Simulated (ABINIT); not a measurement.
Crystal: BeSe.

```xyz
2
Lattice="0.0000 2.5350 2.5350 2.5350 0.0000 2.5350 2.5350 2.5350 0.0000" Properties=species:S:1:pos:R:3 pbc="T T T"
Se    3.8025    3.8025    3.8025
Be    0.0000    0.0000    0.0000
```

Base run:

```yaml
Program: ABINIT 10.8.3 (patched build)
Functional: LDA
Potentials_or_basis: JTH PAW LDA v2.0
Cutoff: 517 eV
k_mesh: 9 × 9 × 9
Occupations: fermi-dirac, width 0.05 eV
Spin: no spin polarisation
```

Its results: band gap on the k mesh 2.46 eV, indirect (least direct gap 4.49 eV).

Question: The run is repeated on the same cell with these changes: functional from LDA to TB-mBJ; cutoff from 517 eV to 626 eV; fine-grid cutoff from 1034.03 eV to 1224.51 eV. What comes out?

Answer: Band gap on the k mesh 3.59 eV, indirect (least direct gap 5.81 eV).

Caveats: the mesh misses the band edges, which the band path finds closer together (some runs); the constant c of TB-mBJ comes from the pseudo density here, which moves gaps by up to 0.3 eV between sets of potentials (some runs).

Wall times with 2 atoms in the input: LDA band structure, 28 s; TB-mBJ band structure, 3.7 min. They ran on one thread of Arm Neoverse V2. Launch command: `abinit run.abi > log 2>&1`. The times give a sense of scale, and aren't a controlled comparison. The hosts were shared, so the times are rough.
